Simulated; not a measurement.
A relaxed cell of Al2Ru is given with its symmetry left out. It was relaxed at this level from a Materials Project cell.

Computed with an electronic-structure code, DFT PBE, scalar-relativistic, plane waves, PAW. Cutoff 420 eV, Γ-centred mesh, Gaussian smearing, no spin polarisation.

```cif
data_structure
_symmetry_space_group_name_H-M 'P 1'
_symmetry_Int_Tables_number 1
_cell_length_a 4.7869
_cell_length_b 4.7869
_cell_length_c 4.7869
_cell_angle_alpha 141.585
_cell_angle_beta 141.585
_cell_angle_gamma 55.455
_cell_volume 42.04
loop_
_atom_site_label
_atom_site_type_symbol
_atom_site_fract_x
_atom_site_fract_y
_atom_site_fract_z
_atom_site_occupancy
Al1 Al 0.65936 0.65936 0.00000 1
Al2 Al 0.34064 0.34064 0.00000 1
Ru1 Ru 0.00000 0.00000 0.00000 1
```

Formation energies are uncorrected and refer to the elements' standard structures at the same level.

(1) What space group does it have?

(2) What is its formation energy per atom?

(3) Is it a metal?

Answers

(1) I4/mmm (No. 139), the MoSi2 (C11b) type. Conventional cell: a = 3.150 Å, c = 8.474 Å. Al is surrounded by 4 Ru at 2.60 Å, 5 Al at 2.70–2.71 Å, 1 Ru at 2.89 Å and 4 Al at 3.15 Å; around Ru lie 8 Al at 2.60 Å, 2 Al at 2.89 Å and 4 Ru at 3.15 Å.

(2) −0.66 eV/atom.

(3) There is no gap on the 20×20×20 mesh, but valence and conduction bands overlap by only 0.15 eV, so at this level it is a semimetal.

The last run used a 20×20×20 mesh for its 3-atom cell and Gaussian smearing of 0.10 eV. The zero gap may come from the functional, which often closes small gaps, or the cell may be a true semimetal. A structure relaxed within its symmetry needn't be a true minimum. Another cell of Al2Ru relaxed alike, in Fddd (a Materials Project cell), lies 31 meV/atom lower, so this cell isn't the stable form at this level.

Wall-clock times, where recorded: PBE single point (2 runs, 3 atoms), 2 to 6.8 s each; PBE cell relaxation (2 runs, 3 to 6 atoms), 87 to 99 s each. They ran on one thread of Intel Xeon Platinum 8259CL (Skylake/Cascade Lake). Launch command: `dft run input.yaml --threads 1 --pin off --max-ram 2560MiB --backend cpu --events-out ev --progress --plain --runs-dir out`. This isn't a like-for-like benchmark. The hosts were shared, so the times are rough. The program was a development build.
